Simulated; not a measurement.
**Rb₂CdI₄ — 87Rb NMR of the central transition**

Cell: a Materials Project structure (computed, not necessarily an observed phase).

```cif
data_Rb2CdI4
_symmetry_space_group_name_H-M 'P2_1/m'
_symmetry_Int_Tables_number 11
_cell_length_a 8.2156
_cell_length_b 8.4103
_cell_length_c 10.1595
_cell_angle_alpha 90.000
_cell_angle_beta 108.399
_cell_angle_gamma 90.000
loop_
_atom_site_label
_atom_site_type_symbol
_atom_site_symmetry_multiplicity
_atom_site_Wyckoff_symbol
_atom_site_fract_x
_atom_site_fract_y
_atom_site_fract_z
Rb1 Rb 2 e 0.2164 0.2500 0.5523
Rb3 Rb 2 e 0.2567 0.2500 0.0662
Cd Cd 2 e 0.7755 0.2500 0.6998
I7 I 2 e 0.5895 0.2500 0.4166
I9 I 4 f 0.9930 0.0071 0.2390
I13 I 2 e 0.5779 0.2500 0.8788
```

One atom of each set is listed.

Method: Kohn–Sham DFT, r2SCAN, plane waves and PAW, scalar-relativistic, 500 eV cutoff, Γ-centred 4×4×3 k-points, Fermi–Dirac smearing 0.02 eV.

87Rb has I = 3/2 and Q = 133.5 mb (Pyykkö 2018); at 28.2 T its Larmor frequency is ν₀ = 394.3 MHz. Only the quadrupole interaction is simulated: positions count from each site's isotropic chemical shift, and J coupling is left out, as are shift anisotropy and dipolar coupling, which fast spinning averages.

Simulated pattern of one Rb site (fast magic-angle spinning, Gaussian broadening 0.3 kHz):

offset (kHz), height and a bar:
```
   -5.704          0 
   -5.553          1 
   -5.401          5 #
   -5.249          8 ##
   -5.098          9 ###
   -4.946          9 ###
   -4.794         10 ###
   -4.643         11 ###
   -4.491         16 #####
   -4.340         24 #######
   -4.188         28 ########
   -4.036         30 #########
   -3.885         32 ##########
   -3.733         34 ##########
   -3.581         36 ###########
   -3.430         39 ############
   -3.278         45 ##############
   -3.127         61 ##################
   -2.975         90 ###########################
   -2.823        100 ##############################
   -2.672         87 ##########################
   -2.520         78 #######################
   -2.369         76 #######################
   -2.217         77 #######################
   -2.065         83 #########################
   -1.914         93 ############################
   -1.762         94 ############################
   -1.610         80 ########################
   -1.459         68 ####################
   -1.307         61 ##################
   -1.156         56 #################
   -1.004         52 ################
   -0.852         49 ###############
   -0.701         46 ##############
   -0.549         44 #############
   -0.397         41 ############
   -0.246         32 ##########
   -0.094         15 #####
    0.057          3 #
    0.209          0
```

Problem. Which |C_Q| and η does the pattern imply?

Solution. The pattern spans 5.28 kHz before broadening and its centre of gravity is at -2.28 kHz, which fixes P_Q; the places of the horns and steps fix η. That gives P_Q = 5.99 MHz, |C_Q| = 5.69 MHz and η = 0.57, the values that the calculation gives site Rb1 (6 I at 3.69–3.80 Å). The other sites have |C_Q| = 3.49 MHz. The sign of C_Q can't be read from the pattern.

Without spin–orbit coupling the gradients at and beside I can be off by some per cent, at some sites by more.

The run took 2.8 min of wall time (2.8 min of CPU time) and 2.2 GiB at its peak, on 1 thread of Intel Xeon 6975P-C (Granite Rapids) (x86_64; 16 cores open to the job, memory cap 2.5 GiB, no GPU), a shared host with a load of 0.5 a core.
